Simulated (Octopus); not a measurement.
# HgS (Fm-3m) in Octopus: equation of state

Aim: energy against volume of HgS in PBEsol, for its equilibrium volume and stiffness.

Program: Octopus 16.4. These are calculated values, not measurements. Logs are shortened: lines on timing, memory, paths and dates and some standing lists are left out, and cuts for length are marked.

### 1 The structure

The structure is cubic, space group Fm-3m (No. 225). Conventional cell: a = 5.582 Å, b = 5.582 Å, c = 5.582 Å, α = 90.00°, β = 90.00°, γ = 90.00°. Hg (site symmetry m-3m) has 6 S at 2.79 Å as nearest neighbours. S (site symmetry m-3m) has 6 Hg at 2.79 Å as nearest neighbours.

Measurements of this composition are mostly on another form, of space group No. 152.

### 2 Equation of state, PBEsol, 21.74 Å³/atom

inp reads:

```
CalculationMode = gs
UnitsOutput = eV_Angstrom
PeriodicDimensions = 3
ExperimentalFeatures = yes
PseudopotentialSet = pseudodojo_pbesol
%LatticeParameters
 1*angstrom | 1*angstrom | 1*angstrom
%
%LatticeVectors
 0 | 2.790765 | 2.790765
 2.790765 | 0 | 2.790765
 2.790765 | 2.790765 | 0
%
%ReducedCoordinates
 "Hg" | 0 | 0 | 0
 "S" | 0.5 | 0.5 | 0.5
%
%Spacing
 0.14617547*angstrom | 0.14617547*angstrom | 0.14617547*angstrom
%
DerivativesOrder = 8
%KPointsGrid
 8 | 8 | 8
%
KPointsUseSymmetries = yes
XCFunctional = gga_x_pbe_sol + gga_c_pbe_sol
SmearingFunction = fermi_dirac
Smearing = 0.05*eV
ExtraStates = 6
Eigensolver = chebyshev_filter
ConvRelDens = 3e-7
MaximumIter = 120
```

Potentials or basis: pseudodojo_pbesol (PseudoDojo 0.4, PBEsol).

Command:

```
$ OMP_NUM_THREADS=1 octopus > out.log
```

out.log:

```text
Running octopus

[... 13 lines left out ...]

Input: [AllElectronType = no]
Input: [PseudopotentialSet = pseudodojo_pbesol]
Reading Coordinates from ReducedCoordinates block

****************************** Species *******************************
  Species 'Hg'
    type             : pseudopotential
    file             : 'Hg.upf'
    file format      : UPF2
    valence charge   : 20.0
    atomic number    :  80
    form on file     : kleinman-bylander
    lmax             : 3
    llocal           : -1
    projectors per l : 2
    total projectors : 8
    application form : kleinman-bylander
    orbitals         : 10
    bound orbitals   : 10

  Species 'S'
    type             : pseudopotential
    file             : 'S.upf'
    file format      : UPF2
    valence charge   : 6.0
    atomic number    :  16
    form on file     : kleinman-bylander
    lmax             : 2
    llocal           : -1
    projectors per l : 2
    total projectors : 6
    application form : kleinman-bylander
    orbitals         :  4
    bound orbitals   :  4

**********************************************************************

***************************** Symmetries *****************************
Space group No.  225
International: Fm-3m
Schoenflies: Oh^5
Info: The system has    48 symmorphic symmetries that can be used.
  Index                Rotation matrix                      Fractional translations
    1 :     1   0   0     0   1   0     0   0   1      0.000000    0.000000    0.000000
    2 :    -1   0   0     0  -1   0     0   0  -1      0.000000    0.000000    0.000000
    3 :     1   0  -1     1   0   0     1  -1   0      0.000000    0.000000    0.000000
    4 :    -1   0   1    -1   0   0    -1   1   0      0.000000    0.000000    0.000000
    5 :     0   1  -1     1   0  -1     0   0  -1      0.000000    0.000000    0.000000
    6 :     0  -1   1    -1   0   1     0   0   1      0.000000    0.000000    0.000000
[... 40 lines left out ...]
   47 :     0   1  -1    -1   1   0     0   1   0      0.000000    0.000000    0.000000
   48 :     0  -1   1     1  -1   0     0  -1   0      0.000000    0.000000    0.000000
Info: The system also has     0 nonsymmorphic symmetries (not used for electrons).
**********************************************************************

Input: [CurvMethod = curv_affine]
Input: [DerivativesStencil = stencil_stargeneral]

****************************** Lattice *******************************
  Lattice Vectors [A]
    0.000000    2.790765    2.790765
    2.790765    0.000000    2.790765
    2.790765    2.790765    0.000000
  Cell volume =            43.4710 [A^3]
  Reciprocal-Lattice Vectors [A^-1]
   -1.125710    1.125710    1.125710
    1.125710   -1.125710    1.125710
    1.125710    1.125710   -1.125710
  Cell angles [degree]
    alpha =   60.000
    beta  =   60.000
    gamma =   60.000
**********************************************************************

Checking if the generated full k-point grid is symmetric

    29 k-points generated from parameters :
 ---------------------------------------------------
    n =    8    8    8

    s1  =  0.00  0.00  0.00

   index |      weight  |             coordinates              |
       1 |     0.001953 |    0.000000    0.000000    0.000000  |
       2 |     0.015625 |    0.125000    0.000000    0.000000  |
       3 |     0.011719 |    0.125000    0.125000    0.000000  |
       4 |     0.023438 |   -0.125000    0.125000    0.000000  |
       5 |     0.046875 |   -0.125000    0.125000    0.125000  |
       6 |     0.015625 |    0.250000    0.000000    0.000000  |
[... 21 lines left out ...]
      28 |     0.023438 |   -0.375000    0.500000    0.125000  |
      29 |     0.005859 |    0.500000    0.500000    0.000000  |

Input: [SmearingFunction = fermi_dirac]
Input: [SymmetrizeDensity = yes]

******************************* States *******************************
Total electronic charge  =       26.000
Number of states         =       19
States block-size        =        4
**********************************************************************
[... 5 lines left out ...]
Simulation Box:
  Type = parallelepiped
  Lengths [A] = (   3.947,   3.947,   3.947)
Main mesh:
  Spacing [A] = ( 0.146, 0.146, 0.146)    volume/point [A^3] =      0.00221
  # inner mesh =      19683
  # total mesh =      65755
  Grid Cutoff [eV] =  1759.841836    Grid Cutoff [Ry] =   129.346001
**********************************************************************

Input: [StatesPack = yes]
Input: [StatesOrthogonalization = cholesky_serial]

**************************** Theory Level ****************************
Input: [TheoryLevel = kohn_sham]

Exchange-correlation:
  Exchange
    Perdew, Burke & Ernzerhof SOL (GGA)
    [1] J. P. Perdew, A. Ruzsinszky, G. I. Csonka, O. A. Vydrov, G. E. Scuseria, L. A. Constantin, X. Zhou, and K. Burke.,  Phys. Rev. Lett. 100, 136406 (2008)
  Correlation
    Perdew, Burke & Ernzerhof SOL (GGA)
    [1] J. P. Perdew, A. Ruzsinszky, G. I. Csonka, O. A. Vydrov, G. E. Scuseria, L. A. Constantin, X. Zhou, and K. Burke.,  Phys. Rev. Lett. 100, 136406 (2008)

**********************************************************************
[... 5 lines left out ...]
**********************************************************************

Info: FFT grid dimensions       = 27 x 27 x 27
      Total grid size           = 19683 (      0.2 MiB )
      Inefficient FFT grid. A better grid would be: 28 28 28
Input: [FilterPotentials = filter_TS]
Info: Pseudopotential for Hg
  Radii for localized parts:
    local part     =  1.3 A
    non-local part =  1.3 A
    orbitals       =  5.0 A

Info: Pseudopotential for S
  Radii for localized parts:
    local part     =  1.2 A
    non-local part =  1.2 A
    orbitals       =  4.6 A

Input: [RelativisticCorrection = non_relativistic]
[... 11 lines left out ...]
      Block       2 contains       4 states:       5 -       8
      Block       3 contains       4 states:       9 -      12
      Block       4 contains       4 states:      13 -      16
      Block       5 contains       3 states:      17 -      19
Info: Ground-state allocation done.
Info: Could not find 'restart/gs' directory for restart.
[... 18 lines left out ...]
** Warning:
**   Cannot do LCAO for all states because there are not enough atomic orbitals.
**   Required: 19. Available: 14. 5 orbitals will be randomized.

Info: Unnormalized total charge =     26.000692
Info: Renormalized total charge =     26.000000

** Warning:
**   Symmetrization discrepancy ratio (scalar) =  1.09476E-05

Info: Setting up Hamiltonian.
Info: Performing initial LCAO calculation with     14 orbitals.
Info: Getting Hamiltonian matrix elements.

Eigenvalues [eV]
 #st  Spin   Eigenvalue      Occupation
#k =       1, k = (  0.000000,  0.000000,  0.000000)
   1   --  -108.801713       2.000000
   2   --   -57.113674       2.000000
   3   --   -57.113644       2.000000
   4   --   -57.113644       2.000000
   5   --    -9.486444       2.000000
   6   --    -0.817672       2.000000
   7   --    -0.817669       2.000000
   8   --    -0.817669       2.000000
   9   --    -0.790643       2.000000
  10   --    -0.790643       2.000000
  11   --     2.519628       2.000000
  12   --     2.519686       2.000000
  13   --     2.519686       2.000000
  14   --     3.532500       2.000000
#k =       2, k = (  0.125000,  0.000000,  0.000000)
   1   --  -108.779120       2.000000
   2   --   -57.095224       2.000000
   3   --   -57.095198       2.000000
   4   --   -56.918295       2.000000
   5   --    -9.338341       2.000000
   6   --    -0.657802       2.000000
   7   --    -0.657763       2.000000
   8   --    -0.386807       2.000000
   9   --    -0.386771       2.000000
  10   --    -0.341657       2.000000
  11   --     1.744968       2.000000
  12   --     2.849375       2.000000
  13   --     2.849426       2.000000
  14   --     4.914571       2.000000
[... 27 further k-points ...]
Fermi energy =     9.786389 eV
Generating random wavefunctions for states       15 and above
Orthogonalizing wavefunctions.
Info: Ground-state restart information will be written to 'restart/gs'.
Info: SCF using complex wavefunctions.
Info: Starting SCF iteration.

** Warning:
**   Symmetrization discrepancy ratio (scalar) =  1.46101E-02

*********************** SCF CYCLE ITER #    1 ************************
 etot  = -4.78222162E+03 abs_ev   =  7.16E+01 rel_ev   =  1.24E-01
 ediff =        1.76E+02 abs_dens =  1.21E+00 rel_dens =  4.65E-02
Matrix vector products: 725
Converged eigenvectors: 0

#  State  KPoint  Eigenvalue [eV]  Occupation    Error
      1       1     -108.802990    2.000000   ( 6.8E-08)
      1       2     -108.802987    2.000000   ( 1.4E-06)
      1       3     -108.802986    2.000000   ( 1.2E-06)
      1       4     -108.802983    2.000000   ( 1.6E-06)
      1       5     -108.802981    2.000000   ( 2.1E-06)
      1       6     -108.802980    2.000000   ( 3.1E-06)
      1      10     -108.802977    2.000000   ( 1.8E-06)
      1       7     -108.802976    2.000000   ( 4.7E-06)

  [output of 364 eigenvalues skipped: maximum error = 4.0E-02]
[... 21 lines left out ...]
     19      26       18.818811    0.000000   ( 1.1E-01)
     19      11       18.902355    0.000000   ( 1.2E-01)
     19      12       19.120267    0.000000   ( 1.2E-01)
     19      17       19.143144    0.000000   ( 8.3E-02)
     19      29       19.285443    0.000000   ( 1.4E-01)
     19      19       19.400584    0.000000   ( 1.3E-01)
     19       1       19.899834    0.000000   ( 2.5E-02)
     19      28       20.621571    0.000000   ( 1.5E-01)

Density of states:

----------------------------%-----------------------------%-----------
----------------------------%----------------------------%%-----------
----------------------------%----------------------------%%-----------
----------------------------%----------------------------%%-----------
----------------------------%----------------------------%%-----------
----------------------------%----------------------------%%-----%-----
----------------------------%----------------------------%%%----%-----
%---------------------------%------------------------%---%%%%---%--%--
%---------------------------%------------------------%---%%%%%%%%%%%%-
%---------------------------%------------------------%---%%%%%%%%%%%%-
                                                            ^

Fermi energy =     3.963343 eV

**********************************************************************

*********************** SCF CYCLE ITER #    2 ************************
 etot  = -4.82731012E+03 abs_ev   =  1.50E+01 rel_ev   =  2.52E-02
 ediff =        1.66E+00 abs_dens =  5.34E-01 rel_dens =  2.05E-02
Matrix vector products: 725
Converged eigenvectors: 0
[... 139 lines left out ...]
*********************** SCF CYCLE ITER #   14 ************************
 etot  = -4.83197567E+03 abs_ev   =  1.91E-04 rel_ev   =  3.20E-07
 ediff =        1.56E-05 abs_dens =  3.88E-06 rel_dens =  1.49E-07
Matrix vector products: 725
Converged eigenvectors: 0

#  State  KPoint  Eigenvalue [eV]  Occupation    Error
      1       1     -110.136882    2.000000   ( 9.9E-08)
      1       2     -110.136879    2.000000   ( 9.7E-08)
      1       3     -110.136879    2.000000   ( 9.7E-08)
      1       4     -110.136876    2.000000   ( 9.6E-08)
      1       5     -110.136873    2.000000   ( 9.1E-08)
      1       6     -110.136873    2.000000   ( 9.5E-08)
      1      10     -110.136870    2.000000   ( 4.7E-08)
      1       7     -110.136869    2.000000   ( 8.9E-08)

  [output of 364 eigenvalues skipped: maximum error = 1.5E-07]
[... 21 lines left out ...]
     19      14       17.352187    0.000000   ( 7.0E-03)
     19      10       17.369532    0.000000   ( 1.5E-02)
     19      28       17.539665    0.000000   ( 3.6E-02)
     19      21       17.568265    0.000000   ( 7.4E-03)
     19      26       17.592027    0.000000   ( 7.2E-03)
     19      17       17.658045    0.000000   ( 3.0E-02)
     19      29       18.035594    0.000000   ( 5.0E-02)
     19      24       18.237077    0.000000   ( 5.8E-02)

Density of states:

----------------------------------------------------------%-----------
----------------------------------------------------------%-----------
----------------------------------------------------------%-----------
----------------------------------------------------------%-----------
----------------------------%-----------------------------%-----------
----------------------------%-----------------------------%-----------
----------------------------%-----------------------------%------%----
----------------------------%-----------------------------%--%---%----
%---------------------------%--------------------------%--%%%%---%-%%-
%---------------------------%--------------------------%--%%%%%%%%%%%-
                                                             ^

Fermi energy =     4.231149 eV

**********************************************************************

Info: SCF converged in   14 iterations

** Warning:
**   Some of the states are not fully converged!

Info: Number of matrix-vector products:      10150
Info: Finished writing information to 'restart/gs'.

Octopus emitted 18 warnings.
```

Wall time 5.8 min (1 thread of AMD EPYC 7R43 (Zen 3), shared host); peak memory 0.7 GiB.

Results:

```yaml
Free_energy: -4831.9848 eV
Band_gap_on_the_k_mesh: none (metal or under the smearing width)
```

[end of part 1 of 2]
